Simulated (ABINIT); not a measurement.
# NbRu (C2/m) in ABINIT: relaxation of cell and atoms with r2SCAN

Aim: the relaxation of cell and atoms of NbRu with r2SCAN.

Everything below comes from runs of ABINIT 10.8.3 (patched build). Logs are shortened: lines on timing, memory, paths and dates and some standing lists are left out, and cuts for length are marked. The log counts tension as positive stress, the text compression.

## Step 1: The structure

It takes space group C2/m (No. 12, monoclinic). The conventional cell has a = 4.658 Å, b = 3.274 Å, c = 4.237 Å, α = 90.00°, β = 90.20°, γ = 90.00°. Ru (site symmetry 2/m) is surrounded by 4 Nb at 2.68 Å and 4 Ru at 2.85 Å. Nb (site symmetry 2/m) is surrounded by 4 Ru at 2.68 Å and 4 Nb at 2.85 Å.

The cell comes from a database or a generator and needn't be the stable form of this composition.

## Step 2: Relaxation of cell and atoms, r2SCAN

run.abi reads:

```
# Pseudopotentials
pp_dirpath "./"
pseudos "Ru.GGA_PBE-JTH.xml, Nb.GGA_PBE-JTH.xml"

# Structure
acell 2.8467715676 2.8467715676 4.2371117851 Angstrom
rprim
     0.8180962879    -0.5750812670     0.0000000000
     0.8180962879     0.5750812670     0.0000000000
    -0.0034189726     0.0000000000     0.9999941553
ntypat 2
znucl 44 41
natom 2
typat 1 2
xred
     0.5000000000     0.5000000000     0.5000000000
     0.0000000000     0.0000000000     0.0000000000
chkprim 0
chksymtnons 0
tolsym 1.0e-6

# Plane-wave basis
ecut 19.0
pawecutdg 38.0

# k points
kptopt 1
ngkpt 7 7 4
nshiftk 1
shiftk 0.0 0.0 0.0

# Exchange and correlation
ixc -497498
usekden 1
pawxcdev 0

# Bands and occupations
nband 19
occopt 3
tsmear 0.05 eV

# SCF cycle
nstep 100
tolvrs 1.0e-7

# Output
iomode 3
prtwf 0
prtden 0
prteig 0
prtebands 0
prtvol 2

# Relaxation
ionmov 2
ntime 60
tolmxf 0.0001
optcell 2
dilatmx 1.08
ecutsm 0.5
```

Potentials or basis: JTH PAW PBE v2.0.

The run is started by

```console
$ mpirun --bind-to none -np 4 abinit run.abi > log 2>&1
```

run.abo:

```text
.Version 10.8.3 of ABINIT
 Symmetries : space group C2/m (# 12); Bravais mC (1-face-center monocl.)
================================================================================
 Values of the parameters that define the memory need of the present run
     intxc =       0    ionmov =       2      iscf =      17    lmnmax =      18
     lnmax =       6     mgfft =      36  mpssoang =       3    mqgrid =    3001
     natom =       2  nloc_mem =       2    nspden =       1   nspinor =       1
    nsppol =       1      nsym =       4    n1xccc =       1    ntypat =       2
    occopt =       3   xclevel =       2
       mpw =        1106          nfft =       20736          nkpt =          60
Pmy_natom=         1
 PAW method is used; the additional fine FFT grid is defined by:
   mgfftf=        48    nfftf =     62208
================================================================================
================================================================================

--------------------------------------------------------------------------------
------------- Echo of variables that govern the present computation ------------
--------------------------------------------------------------------------------
 -outvars: echo values of preprocessed input variables --------
            acell      5.3796186058E+00  5.3796186058E+00  8.0069808387E+00 Bohr
              amu      1.01070000E+02  9.29063800E+01
          chkprim           0
      chksymtnons           0
          dilatmx      1.08000000E+00
             ecut      1.90000000E+01 Hartree
           ecutsm      5.00000000E-01 Hartree
           ionmov           2
              ixc     -497498
         kptrlatt        7    0    0      0    7    0      0    0    4
          kptrlen      3.20279234E+01
            natom           2
            nband          19
            ngfft          24      24      36
          ngfftdg          36      36      48
             nkpt          60
            nstep         100
             nsym           4
            ntime          60
           ntypat           2
           occopt           3
          optcell           2
        pawecutdg      3.80000000E+01 Hartree
         pawxcdev           0
           prtden           0
        prtebands           0
           prteig           0
          prtkden           1
           prtvol           2
            prtwf           0
            rprim      8.1809628790E-01 -5.7508126700E-01  0.0000000000E+00
                       8.1809628790E-01  5.7508126700E-01  0.0000000000E+00
                      -3.4189726000E-03  0.0000000000E+00  9.9999415530E-01
          spgroup          12
           tolmxf      1.00000000E-04
           tolsym      1.00000000E-06
           tolvrs      1.00000000E-07
           tsmear      1.83746611E-03 Hartree
            typat      1  2
          usekden           1
           useylm           1
           xangst      2.3216899674E+00 -2.6622251194E-17  2.1185435102E+00
                       0.0000000000E+00  0.0000000000E+00  0.0000000000E+00
            xcart      4.3873581877E+00 -5.0308763611E-17  4.0034670201E+00
                       0.0000000000E+00  0.0000000000E+00  0.0000000000E+00
             xred      5.0000000000E-01  5.0000000000E-01  5.0000000000E-01
                       0.0000000000E+00  0.0000000000E+00  0.0000000000E+00
            znucl       44.00000   41.00000

================================================================================

 chkinp: Checking input parameters for consistency.

================================================================================
== DATASET  1 ==================================================================

--- !DatasetInfo
iteration_state: {dtset: 1, }
dimensions: {natom: 2, nkpt: 60, mband: 19, nsppol: 1, nspinor: 1, nspden: 1, mpw: 1106, }
cutoff_energies: {ecut:  19.0, pawecutdg:  38.0, }
electrons: {nelect:   2.90000000E+01, charge:   0.00000000E+00, occopt:   3.00000000E+00, tsmear:   1.83746611E-03, }
meta: {optdriver: 0, ionmov: 2, optcell: 2, iscf: 17, paral_kgb: 0, }
...

 Real(R)+Recip(G) space primitive vectors, cartesian coordinates (Bohr,Bohr^-1):
 R(1)=  4.4010460 -3.0937179  0.0000000  G(1)=  0.1136094 -0.1616178  0.0003884
 R(2)=  4.4010460  3.0937179  0.0000000  G(2)=  0.1136094  0.1616178  0.0003884
 R(3)= -0.0273756  0.0000000  8.0069340  G(3)=  0.0000000  0.0000000  0.1248917
 Unit cell volume ucvol=  2.1803834E+02 bohr^3
 Angles (23,13,12)=  9.01602593E+01  9.01602593E+01  7.02106471E+01 degrees

 Coarse grid specifications (used for wave-functions):

[... 1754 lines left out ...]
  4.59E-11 7.04E-13 2.34E-07
  -0.4286  0.4286  0.5000    1  8.95056E-09 kpt; spin; max resid(k); each band:
  1.30E-11 2.34E-12 8.44E-12 3.20E-12 3.72E-12 2.14E-12 1.32E-12 2.22E-12
  4.19E-12 2.55E-12 3.58E-12 1.70E-11 4.67E-12 3.29E-12 9.71E-12 3.82E-11
  1.06E-11 6.88E-11 8.95E-09
 reduced coordinates (array xred) for    2 atoms
       0.500000000000      0.500000000000      0.500000000000
       0.000000000000      0.000000000000      0.000000000000
 rms dE/dt=  0.0000E+00; max dE/dt=  0.0000E+00; dE/dt below (all hartree)
    1       0.000000000000      0.000000000000      0.000000000000
    2       0.000000000000      0.000000000000      0.000000000000

 cartesian coordinates (angstrom) at end:
    1      2.28198296918765    -0.00000000000000     2.14314078573168
    2      0.00000000000000     0.00000000000000     0.00000000000000

 cartesian forces (hartree/bohr) at end:
    1     -0.00000000000000    -0.00000000000000    -0.00000000000000
    2     -0.00000000000000    -0.00000000000000    -0.00000000000000
 frms,max,avg= 0.0000000E+00 0.0000000E+00   0.000E+00  0.000E+00  0.000E+00 h/b

 cartesian forces (eV/Angstrom) at end:
    1     -0.00000000000000    -0.00000000000000    -0.00000000000000
    2     -0.00000000000000    -0.00000000000000    -0.00000000000000
 frms,max,avg= 0.0000000E+00 0.0000000E+00   0.000E+00  0.000E+00  0.000E+00 e/A
 length scales=  5.280607706798  5.280607706798  8.086052946329 bohr
              =  2.794377256261  2.794377256261  4.278954942449 angstroms
 Fermi (or HOMO) energy (hartree) =   0.53051   Average Vxc (hartree)=  -0.51141
 Eigenvalues (hartree) for nkpt=  60  k points:
 kpt#   1, nband= 19, wtk=  0.00510, kpt=  0.0000  0.0000  0.0000 (reduced coord)
  -2.22289   -1.55899   -1.09388   -1.08722   -1.07899   -0.65413   -0.63036   -0.62226
   0.25521    0.32713    0.39132    0.43847    0.46743    0.50149    0.52471    0.55291
   0.61939    0.64348    0.66001
      occupation numbers for kpt#   1
   2.00000    2.00000    2.00000    2.00000    2.00000    2.00000    2.00000    2.00000
   2.00000    2.00000    2.00000    2.00000    2.00000    2.00000    1.91828    0.00001
   0.00000    0.00000    0.00000
 kpt#   2, nband= 19, wtk=  0.02041, kpt=  0.1429  0.0000  0.0000 (reduced coord)
  -2.22257   -1.55782   -1.09338   -1.08884   -1.08047   -0.65349   -0.63728   -0.62535
   0.27881    0.34636    0.39652    0.43635    0.46655    0.50438    0.50918    0.55692
   0.56816    0.63936    0.66459
      occupation numbers for kpt#   2
   2.00000    2.00000    2.00000    2.00000    2.00000    2.00000    2.00000    2.00000
   2.00000    2.00000    2.00000    2.00000    2.00000    2.00000    1.99998    0.00000
   0.00000    0.00000    0.00000
 kpt#   3, nband= 19, wtk=  0.02041, kpt=  0.2857  0.0000  0.0000 (reduced coord)
[... 448 lines left out ...]
  -2.22016   -1.54895   -1.09676   -1.09442   -1.08982   -0.67380   -0.65156   -0.64725
   0.36723    0.39081    0.39296    0.41503    0.45219    0.48647    0.53017    0.57848
   0.59294    0.72401    0.76354
      occupation numbers for kpt#  59
   2.00000    2.00000    2.00000    2.00000    2.00000    2.00000    2.00000    2.00000
   2.00000    2.00000    2.00000    2.00000    2.00000    2.00000    1.09371    0.00000
   0.00000    0.00000    0.00000
 kpt#  60, nband= 19, wtk=  0.01020, kpt= -0.4286  0.4286  0.5000 (reduced coord)
  -2.22011   -1.54871   -1.09670   -1.09518   -1.08992   -0.67365   -0.65370   -0.64669
   0.37563    0.39350    0.40412    0.41543    0.43194    0.45032    0.56112    0.57943
   0.61750    0.69496    0.85329
      occupation numbers for kpt#  60
   2.00000    2.00000    2.00000    2.00000    2.00000    2.00000    2.00000    2.00000
   2.00000    2.00000    2.00000    2.00000    2.00000    2.00000    0.00000    0.00000
   0.00000    0.00000    0.00000
 Total charge density [el/Bohr^3]
)     Maximum=    1.5335E+00  at reduced coord.    0.5000    0.5000    0.5000
)Next maximum=    1.5127E+00  at reduced coord.    0.5000    0.5278    0.5000
)     Minimum=    3.2198E-02  at reduced coord.    0.8611    0.8611    0.3333
)Next minimum=    3.2198E-02  at reduced coord.    0.1389    0.1389    0.6667
   Integrated=    2.9000E+01

--- !EnergyTerms
iteration_state     : {dtset: 1, itime: 14, icycle: 1, }
comment             : Components of total free energy in Hartree
kinetic             :  2.47703442767447E+01
hartree             :  2.42768600026850E+01
xc                  : -1.01609238825842E+01
Ewald energy        : -1.28842648776846E+02
psp_core            :  6.53532322525523E+00
local_psp           : -9.03958318788961E+01
PAW spherical_terms :  4.97742104060429E+01
internal            : -1.24042666627599E+02
'-kT*entropy'       : -8.46367725528863E-04
total_energy        : -1.24043512995324E+02
total_energy_eV     : -3.37539594342413E+03
...

--- !EnergyTermsDC
iteration_state     : {dtset: 1, itime: 14, icycle: 1, }
comment             : '"Double-counting" decomposition of free energy'
band_energy         : -1.24999436521914E+01
Ewald energy        : -1.28842648776846E+02
psp_core            :  6.53532322525523E+00
xc_dc               : -2.11057689273979E+01
PAW spherical_terms :  3.18703318791006E+01
internal            : -1.24042706252080E+02
'-kT*entropy'       : -8.46367725528863E-04
total_energy_dc     : -1.24043552619805E+02
total_energy_dc_eV  : -3.37539702166119E+03
...

--- !EnergyTermsWithPAWCore
iteration_state     : {dtset: 1, itime: 14, icycle: 1, }
comment             : 'Components of total free energy, including PAW core contributions'
Total energy        : -8.35194249782485E+03
Total energy DC     : -8.35194253744933E+03
Total energy (eV)   : -2.27267933212535E+05
Total energy DC (eV): -2.27267934290772E+05
...

 Cartesian components of stress tensor (hartree/bohr^3)
  sigma(1 1)= -5.45068595E-08  sigma(3 2)=  0.00000000E+00
  sigma(2 2)=  2.13849368E-07  sigma(3 1)= -3.97759418E-07
  sigma(3 3)= -2.81829507E-07  sigma(2 1)=  0.00000000E+00

-Cartesian components of stress tensor (GPa)         [Pressure=  1.2012E-03 GPa]
- sigma(1 1)= -1.60364717E-03  sigma(3 2)=  0.00000000E+00
- sigma(2 2)=  6.29166564E-03  sigma(3 1)= -1.17024861E-02
- sigma(3 3)= -8.29171036E-03  sigma(2 1)=  0.00000000E+00

== END DATASET(S) ==============================================================
================================================================================

 -outvars: echo values of variables after computation  --------
            acell      5.2806077068E+00  5.2806077068E+00  8.0860529463E+00 Bohr
           etotal     -1.2404355262E+02
            fcart     -0.0000000000E+00 -0.0000000000E+00 -0.0000000000E+00
                      -0.0000000000E+00 -0.0000000000E+00 -0.0000000000E+00
            rprim      8.1798424174E-01 -5.7523913161E-01  1.3121501099E-03
                       8.1798424174E-01  5.7523913161E-01  1.3121501099E-03
                      -1.7637913726E-03  0.0000000000E+00  9.9999844452E-01
           strten     -5.4506859477E-08  2.1384936842E-07 -2.8182950665E-07
                       0.0000000000E+00 -3.9775941832E-07  0.0000000000E+00
           xangst      2.2819829692E+00 -2.8270369152E-17  2.1431407857E+00
                       0.0000000000E+00  0.0000000000E+00  0.0000000000E+00
             xred      5.0000000000E-01  5.0000000000E-01  5.0000000000E-01
                       0.0000000000E+00  0.0000000000E+00  0.0000000000E+00
 Calculation completed.
```

It took 5.7 min on 4 MPI ranks of Arm Neoverse V2, shared host; peak memory 0.48 GiB.

Results:

* Free energy: -3375.3970 eV
* Relaxed volume: 15.72 Å³/atom
* Relaxed cell: a = 2.794 Å, b = 2.794 Å, c = 4.279 Å, α = 90.01°, β = 90.01°, γ = 70.23°
* Space group after relaxing (to 0.05 Å): Cmmm (No. 65)
* Energy gained by relaxing: 8.8 meV/atom
* Ionic steps: 14
* Pressure after relaxing: 0.0 GPa
* Band gap on the k mesh: none (metal or under the smearing width)
* Valence electrons inside the program's atomic spheres: Ru 13.71; Nb 10.18

Step by step:
| step | energy change (eV) | largest force (eV/Å) | pressure (GPa) | volume (Å³) |
| --- | --- | --- | --- | --- |
| 1 | 0.0000 | 0.0000 | -5.42 | 32.31 |
| 2 | -0.0127 | 0.0000 | -1.77 | 31.78 |
| 3 | -0.0152 | 0.0000 | 0.26 | 31.49 |
| 4 | -0.0157 | 0.0000 | 0.38 | 31.47 |
| 5 | -0.0163 | 0.0000 | 0.13 | 31.48 |
| 6 | -0.0163 | 0.0000 | 0.01 | 31.49 |
| 7 | -0.0164 | 0.0000 | -0.15 | 31.51 |
| 8 | -0.0166 | 0.0000 | -0.55 | 31.54 |
| 9 | -0.0167 | 0.0000 | -0.98 | 31.56 |
| 10 | -0.0170 | 0.0000 | -0.69 | 31.54 |
| 11 | -0.0176 | 0.0000 | -0.10 | 31.46 |
| 12 | -0.0177 | 0.0000 | 0.05 | 31.44 |
| 13 | -0.0177 | 0.0000 | 0.03 | 31.44 |
| 14 | -0.0177 | 0.0000 | 0.00 | 31.44 |

Final structure:
```
CELL_PARAMETERS angstrom
2.28576 -1.60744 0.00367
2.28576 1.60744 0.00367
-0.00755 0.00000 4.27895
ATOMIC_POSITIONS crystal
Ru 0.50000 0.50000 0.50000
Nb 0.00000 0.00000 0.00000
```

Caveat: the k mesh is coarse (spacing up to 0.37 Å⁻¹), so the values aren't converged; totals of a meta-GGA on PAW files have another zero than those of a GGA; the PAW data sets were made with another functional, which shifts forces and pressure a little.
